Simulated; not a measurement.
## Sensitivity of the gradients in Ba3MgTaNbO9 to the input

This input was run with an electronic-structure code:

```yaml
crystal:
  lattice:
    - [5.8518524406, 0.0, 0.0]
    - [-2.9259262203, 5.0678528728, 0.0]
    - [0.0, 0.0, 7.190773]
  atoms:
    - { symbol: Ba, position: [0.3333333333, 0.6666666667, 0.000447] }
    - { symbol: Ba, position: [0.6666666667, 0.3333333333, 0.66477] }
    - { symbol: Ba, position: [0.0, 0.0, 0.334722] }
    - { symbol: Mg, position: [0.3333333333, 0.6666666667, 0.498537] }
    - { symbol: Ta, position: [0.6666666667, 0.3333333333, 0.176537] }
    - { symbol: Nb, position: [0.0, 0.0, 0.82223] }
    - { symbol: O, position: [0.9901733333, 0.4950866667, 0.324428] }
    - { symbol: O, position: [0.5049133333, 0.4950866667, 0.324428] }
    - { symbol: O, position: [0.5049133333, 0.0098266667, 0.324428] }
    - { symbol: O, position: [0.6752733333, 0.8376366667, 0.675425] }
    - { symbol: O, position: [0.1623633333, 0.8376366667, 0.675425] }
    - { symbol: O, position: [0.1623633333, 0.3247266667, 0.675425] }
    - { symbol: O, position: [0.8321963333, 0.1678036667, 0.001065] }
    - { symbol: O, position: [0.8321963333, 0.6643926667, 0.001065] }
    - { symbol: O, position: [0.3356073333, 0.1678036667, 0.001065] }
kpoints:
  mp_grid: { grid: [5, 5, 4] }
scf:
  occupations: { method: fermi_dirac, width: 0.02 }
hamiltonian:
  xc: pbe
  pseudopotentials: { kind: paw }
  hubbard: { sites: [{ species: Ta, l: d, u_eff: 8.0 }], double_counting: amf }
output:
  forces: true
  stress: true
  populations: true
  efg:
    quadrupole_moments_barn: { Ba: 0.236, Mg: 0.1994, Ta: 3.17, Nb: -0.32, O: -0.02558 }
    contact_densities: true
```

It converged. Of its output the block on the nuclei alone is shown, without the SCF iterations, energies, forces and stress (one atom of each set):

```
--- PAW observables at the nuclei: V_zz in 10²¹ V/m², potentials from the cell's mean, atoms counted from 1 ---
  atom   1  Ba V_zz =    -0.795583   η = 0.0000   by run symmetry: allowed   C_q = -4.5400 MHz
            electrostatic potential = -9626.913791 V   contact ρ = 2065455.968385 e/Å³
  atom   2  Ba V_zz =    +0.037065   η = 0.0000   by run symmetry: allowed   C_q = +0.2115 MHz
            electrostatic potential = -9626.717125 V   contact ρ = 2065455.892146 e/Å³
  atom   3  Ba V_zz =    +1.275488   η = 0.0000   by run symmetry: allowed   C_q = +7.2785 MHz
            electrostatic potential = -9626.748178 V   contact ρ = 2065455.967733 e/Å³
  atom   4  Mg V_zz =    -0.150537   η = 0.0000   by run symmetry: allowed   C_q = -0.7258 MHz
            electrostatic potential = -1107.955723 V   contact ρ = 7795.673288 e/Å³
  atom   5  Ta V_zz =    +3.317983   η = 0.0000   by run symmetry: allowed   C_q = +254.3243 MHz
            electrostatic potential = -14488.516510 V   contact ρ = 8154535.605215 e/Å³
  atom   6  Nb V_zz =    +1.116580   η = 0.0000   by run symmetry: allowed   C_q = -8.6396 MHz
            electrostatic potential = -6136.123139 V   contact ρ = 540931.222064 e/Å³
  atom   7  O  V_zz =    +0.969264   η = 0.0294   by run symmetry: allowed   C_q = -0.5995 MHz
            electrostatic potential = -627.802632 V   contact ρ = 2157.001458 e/Å³
  atom  10  O  V_zz =    +0.538047   η = 0.4123   by run symmetry: allowed   C_q = -0.3328 MHz
            electrostatic potential = -627.636245 V   contact ρ = 2157.544752 e/Å³
  atom  13  O  V_zz =    +2.485422   η = 0.0661   by run symmetry: allowed   C_q = -1.5373 MHz
            electrostatic potential = -627.585724 V   contact ρ = 2156.984973 e/Å³
```

Problem. Can these gradients be trusted, and how do they compare with a run on standard settings?

Solution. As results of these settings, within the limits told below. Against the standard input the change is `hamiltonian.hubbard`: not typed → {sites: [{species: Ta, l: d, u_eff: 8.0}], double_counting: amf}. A site carries the number of its first atom; V_zz in 10²¹ V/m².

| site | V_zz standard | η standard | V_zz here | η here |
| --- | --- | --- | --- | --- |
| Ba1 | -0.74 | 0.00 | -0.80 | 0.00 |
| Ba2 | -0.008 | 0.00 | 0.037 | 0.00 |
| Ba3 | 1.25 | 0.00 | 1.28 | 0.00 |
| Mg | -0.15 | 0.00 | -0.15 | 0.00 |
| Ta | 3.23 | 0.00 | 3.32 | 0.00 |
| Nb | 1.12 | 0.00 | 1.12 | 0.00 |
| O7 | 0.64 | 0.19 | 0.97 | 0.03 |
| O10 | 0.54 | 0.43 | 0.54 | 0.41 |
| O13 | 2.24 | 0.06 | 2.49 | 0.07 |

The largest change of V_zz is on O7, from 0.64 to 0.97. In per cent, |V_zz| changes by +2 to +7 on Ba, +3 on Ta, -1 on Nb, 0 to +52 on O (all sites that start above 0.5). Where |V_zz| stays above 0.1, η moves most on O7, from 0.19 to 0.03. SCF iterations: 6 and 11.

On the reference run: The largest force is 0.6 eV/Å, so the atoms aren't at the calculated equilibrium and relaxing them would move these values. Without spin–orbit coupling the gradients at and beside Ta can be off by some per cent, at some sites by more. With these PAW files V_zz is typically within 2 to 3 % of all-electron values, but misses above 10 % occur on Ta.

Timing: of two timed runs behind this (inputs of 15 atoms), the shorter took 38 s of wall time and the longer 47 s, on one thread of Arm Neoverse V2. Launch command: `dft run input.yaml --threads 1 --pin off --max-ram 2560MiB --backend cpu --events-out ev --progress --plain --runs-dir out`. The hosts were shared with other jobs. The program was a development build.
